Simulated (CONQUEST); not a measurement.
Crystal: ZrIr.

```
Ir Zr
1.0
     3.31800    0.00000    0.00000
     0.00000    3.31800    0.00000
     0.00000    0.00000    3.31800
Ir Zr
1 1
Cartesian
  0.0000 0.0000 0.0000
  1.6590 1.6590 1.6590
```

* Program: CONQUEST 1.3
* Task: single point
* Functional: PBE
* Potentials or basis: PseudoDojo NC PBE, DZP, grid cutoff 120 Ha
* k mesh: 8 × 8 × 8
* Occupations: fermi-dirac, width 0.05 eV
* Spin: no spin polarisation

On this cell: pressure -0.1 GPa; largest force zero by symmetry; band gap on the k mesh none (metal or under the smearing width).

The same run follows on a disturbed copy (atoms moved at random, drawn with an rms of 0.05 Å):

```
Ir Zr
1.0
     3.31800    0.00000    0.00000
     0.00000    3.31800    0.00000
     0.00000    0.00000    3.31800
Ir Zr
1 1
Direct
  0.99657 0.98991 0.99786
  0.48692 0.49092 0.50012
```

**Question.** What does the disturbed cell give?

**Answer.** The energy (extrapolated to zero smearing) moves by +1.4 meV/atom; pressure -0.3 GPa; largest force 0.190 eV/Å; band gap on the k mesh none (metal or under the smearing width).

Forces on the atoms (eV/Å):
```
Ir  -0.185  0.010  0.041
Zr   0.178 -0.020 -0.043
```

Stress tensor (GPa, compression positive):
```
-0.37 -0.02 -0.01
-0.02 -0.08 -0.01
-0.01 -0.01 -0.37
```

The forces don't sum to zero, so they hold noise of the program's grid.

Caveats: the basis of atomic orbitals isn't converged, which shifts pressures, moduli and gaps.

Time and hardware: two timed runs behind this (PBE single point) took 55 s of wall time each, on one thread of AMD EPYC 9R45 (Zen 5). Launch command: `Conquest`. The hosts were shared with other jobs.
